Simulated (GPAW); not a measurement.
Ti3AlN: single point with LDA

Crystal: Ti3AlN.

```
Ti Al N
1.0
     4.11701    0.00000    0.00000
     0.00000    4.11701    0.00000
     0.00000    0.00000    4.11701
Ti Al N
3 1 1
Direct
  0.00000 0.50000 0.50000
  0.50000 0.00000 0.50000
  0.50000 0.50000 0.00000
  0.00000 0.00000 0.00000
  0.50000 0.50000 0.50000
```

The cell comes from a database or a generator and needn't be the stable form of this composition.

The cell isn't the ideal one: the cell as VASP's run set it.

| Property | Result |
| --- | --- |
| Program | GPAW 26.7.0 |
| Task | single point |
| Functional | LDA |
| Potentials or basis | the program's PAW data sets (release 1.2.1) made for this functional |
| Cutoff | 800 eV |
| Basis | pw |
| k mesh | 7 × 7 × 7 |
| Occupations | gaussian, width 0.01 eV |
| Spin | no spin polarisation |

- Pressure: -7.9 GPa
- Band gap on the k mesh: none (metal or under the smearing width)

Levels at points of the mesh, in eV from the Fermi level:
| k point | band 20 | band 21 | band 22 | band 23 | band 24 | band 25 |
| --- | --- | --- | --- | --- | --- | --- |
| (0.00, 0.00, 0.00) | -1.78 | -1.78 | -1.78 | 1.25 | 1.25 | 1.25 |

Run time: 48 s on 1 thread of Arm Neoverse V2, on a shared host, peak memory 0.24 GiB.
